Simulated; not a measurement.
## Calculated with an electronic-structure code: YbZnSn, settings compared

The input file (plane waves):

```yaml
crystal:
  lattice:
    - [2.301715, 3.986685, 0.0]
    - [-2.301715, 3.986685, 0.0]
    - [0.0, 0.0, 7.402719]
  atoms:
    - { symbol: Yb, position: [0.0, 0.0, 0.25] }
    - { symbol: Yb, position: [0.0, 0.0, 0.75] }
    - { symbol: Zn, position: [0.3333, 0.3334, 0.0619] }
    - { symbol: Zn, position: [0.6666, 0.6667, 0.5619] }
    - { symbol: Sn, position: [0.3333, 0.3334, 0.4778] }
    - { symbol: Sn, position: [0.6666, 0.6667, 0.9778] }
  symmetry: { tolerance: 0.0003 }
kpoints:
  mp_grid: { grid: [5, 5, 3], shift: [0, 0, 0] }
magnetization:
  spin_polarized: false
scf:
  occupations: { method: fermi_dirac }
hamiltonian:
  pseudopotentials: { kind: paw }
  xc: pbe
basis:
  ecutwfc: 420
output:
  forces: true
  stress: true
  eigenvalues: true
```

Run with:

```bash
dft run input.yaml --threads 1 --pin off --max-ram 2560MiB --backend cpu --events-out ev --progress --plain --runs-dir out
```

Origin of the cell: a database entry, scaled a little.

The smearing width isn't typed, so it takes its default of 0.1 eV.

Output of this run (shortened):

```
Warning: the atoms were moved onto the symmetric positions of the space group found under crystal.symmetry.tolerance 3.0e-4 (fractional; no operation is sought that the atoms, as they stand i […]
Pseudopotentials: kind: paw
Pseudopotential: Yb, paw, valence charge 24, recommended cutoff 420 eV (normal), Yb.paw
Pseudopotential: Zn, paw, valence charge 12, recommended cutoff 420 eV (normal), Zn.paw
Pseudopotential: Sn, paw, valence charge 14, recommended cutoff 420 eV (normal), Sn.paw
Functional definition: PBE
  exchange = pbe_x(kappa = kappa, mu = beta*pi^2/3)
  correlation = pbe_c(beta = beta)
Crystal: 6 atoms, lattice volume = 135.858 Å³
Basis set: ecut = 420 eV, 2683 PW (Γ), exchange–correlation on 64×64×100 points (8 copies of the dense FFT grid, shifted against one another)
Bands: 60, of which v1, the nominal top of the filled ones, is band 50 counted from 1 (49 counted from 0)
Symmetry: 12 space group operations
[… 8 lines left out …]
Initial density: superposition of atomic densities (neutral atoms: chi_scale 0, normalization atom), corrected by the library's trained network
Functional: x = pbe(κ = 0.804, μ = 0.219515), c = pbe(β = 0.066725)
SCF iter   1: F=—  HF=-46279.667364 eV  Δρ=2.06e-3  dr2=3.80e-3
SCF iter   2: F=—  HF=-46279.662360 eV  Δρ=1.28e-3  dr2=1.93e-3  defer=2
SCF iter   3: F=—  HF=-46279.661360 eV  Δρ=4.73e-4  dr2=2.55e-4  defer=2
SCF iter   4: F=—  HF=-46279.661260 eV  Δρ=1.80e-4  dr2=3.90e-5  defer=2
SCF iter   5: F=—  HF=-46279.661274 eV  Δρ=7.07e-5  dr2=8.41e-6  defer=2
SCF iter   6: F=—  HF=-46279.661273 eV  Δρ=4.01e-5  dr2=2.43e-6  defer=2
SCF iter   7: F=—  HF=-46279.661273 eV  Δρ=1.54e-5  dr2=4.01e-7  defer=2
SCF iter   8: F=-46279.661273 eV  HF=-46279.661273 eV  Δρ=6.40e-6  dr2=8.09e-8
SCF 1 converged in 8 iterations: F = -46279.661273 eV  dr2 = 8.09e-8
SCF converged after 8 iterations
Free energy (F): -46279.661273 eV
Harris-Foulkes:  -46279.661273 eV  (|F-HF|=2.33e-8)
Internal energy: -46279.487642 eV  (E = F + TS)
E sigma→0 (E₀):  -46279.574457 eV
Entropy (-TS):   -0.173631 eV (-28.938 meV/atom)
Fermi energy:    12.620162 eV
--- Per-component energies (eV) ---
  E_band       = 115.502035
  E_kinetic    = 1356.709313
  E_local      = -16632.736664  (includes V_loc(G=0)·N_el)
  E_nonlocal   = 2244.389637
  E_hartree    = 7556.681177
  E_xc         = -1371.964252
  E_vxc        = -711.052833  (∫ρ·V_xc dr)
  E_paw        = -26626.908231  (= ΣΔE_a)
  E_vpaw       = -1255.180818  (= ΣTr[D̂ρ^β])
  E_aug_tail   = -0.000730  (compensation charges beyond the density's cutoff)
  E_ewald      = -12805.657893
  E_smearing   = -0.173631  (= −TS)
  Σ components = -46279.661273   (vs F -46279.661273, Δ=0.00e0)
--- Forces (eV/Å), atoms counted from 1 ---
  atom   1  Yb    -0.000000     0.000000     0.061239
  atom   2  Yb    -0.000000     0.000000     0.061239
  atom   3  Zn     0.000000     0.000000    -0.072264
  atom   4  Zn    -0.000000    -0.000000    -0.072264
  atom   5  Sn     0.000000     0.000000     0.011035
  atom   6  Sn     0.000000    -0.000000     0.011035
  max |Σ_I F_I| component: 2.01e-5 eV/Å
--- Stress (GPa, compression-positive) ---
        2.841057      -0.000000       0.000000
        0.000000       2.841057       0.000000
        0.000000       0.000000       0.437187
  P = ⅓ Tr σ = 2.0398 GPa (20.398 kbar)
```

The same input was run again with these changes:

1. `scf.algorithm` default → density_mixing; `basis.ecutwfc` 420 → "350 eV"
2. `accuracy` default → low; `basis.ecutwfc` 420 → "550 eV"; `basis.ecutrho_ratio` default → 4
3. `magnetization` { spin_polarized: false } → { spin_polarized: true } (starts: flip); typed moments: none
4. `crystal.lattice` scaled; `scf.max_iter` default → 100

```json
{"run": "base", "end": "converged", "SCF iterations": "8", "P (GPa)": "2.04", "max force component (eV/Å)": "0.072", "moment (μB)": "–", "ΔE(σ→0) (meV/atom)": "0"}
{"run": "1", "end": "converged", "SCF iterations": "8", "P (GPa)": "2.09", "max force component (eV/Å)": "0.071", "moment (μB)": "–", "ΔE(σ→0) (meV/atom)": "4.09"}
{"run": "2", "end": "converged", "SCF iterations": "8", "P (GPa)": "2.04", "max force component (eV/Å)": "0.073", "moment (μB)": "–", "ΔE(σ→0) (meV/atom)": "-1.27"}
{"run": "3", "end": "converged", "SCF iterations": "22", "P (GPa)": "2.04", "max force component (eV/Å)": "0.072", "moment (μB)": "0.00", "ΔE(σ→0) (meV/atom)": "0.00"}
{"run": "4", "end": "converged", "SCF iterations": "35", "P (GPa)": "-0.39", "max force component (eV/Å)": "0.032", "moment (μB)": "–", "ΔE(σ→0) (meV/atom)": "–"}
```

Energies are compared only where functional, datasets, charge and starting cell are the same.

Not properties of the system: run 1 (too coarse or loose: `basis.ecutwfc` = "350 eV"), run 4 (a lattice typed in bohr).

Caveats of the base run: f shells without a U or exact exchange are poorly placed; no spin polarisation, so a magnetic state may lie lower; no spin-orbit coupling, though heavy elements are present; the k mesh is coarse if the cell is a metal.

Run 1: the cutoff lies below the datasets' advice.
Run 3: spin is on but no moment was typed.

The base run took 9.3 s on 1 thread of Arm Neoverse V2, on a shared host, peak memory 0.39 GiB, from the program's own first density.
